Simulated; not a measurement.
# TlBiS₂: reading a single point

```
Tl Bi S
1.0
     2.05047    3.55152    0.00000
    -2.05047    3.55152    0.00000
     0.00000   -2.36768    7.28507
Tl Bi S
1 1 2
Direct
  0.50000 0.50000 0.50000
  0.00000 0.00000 0.00000
  0.26240 0.26240 0.78720
  0.73760 0.73760 0.21280
```

Level: PBE, no spin polarisation; 420 eV; 7×7×7 Γ-centred mesh; fermi-dirac occupations (width 0.1 eV); the program, fixed geometry.

(1) Where is the largest force?

(2) Which orbitals make up the band edges?

(3) Which element gives electrons and which takes them?

(4) Metal or insulator? Give the gap.

Origin: a database entry at a rescaled volume. Caveats: no spin-orbit coupling, which can shift this gap by tenths of an eV.

## Answers

(1) The largest is on S3 (and as large on other atoms): 0.13 eV/Å, components (0.00, 0.00, -0.13). It makes 123° with the line to a nearest neighbour, Bi2 at 2.83 Å.

(2) Within 0.7 eV of the edges, the states project mainly on S p (63 %) and Tl s (16 %) below the gap and on Bi p (38 %), Tl p (27 %) and S s (16 %) above it.

(3) Bader charges in e: Tl +0.58, Bi +1.28, S -0.93. In the mean Bi gives up most and S takes most.

(4) The gap is 0.34 eV, direct at the points sampled.

Run time: the run behind this (4 atoms in its input) took 27 s on one thread (processor not recorded). The program was a development build.
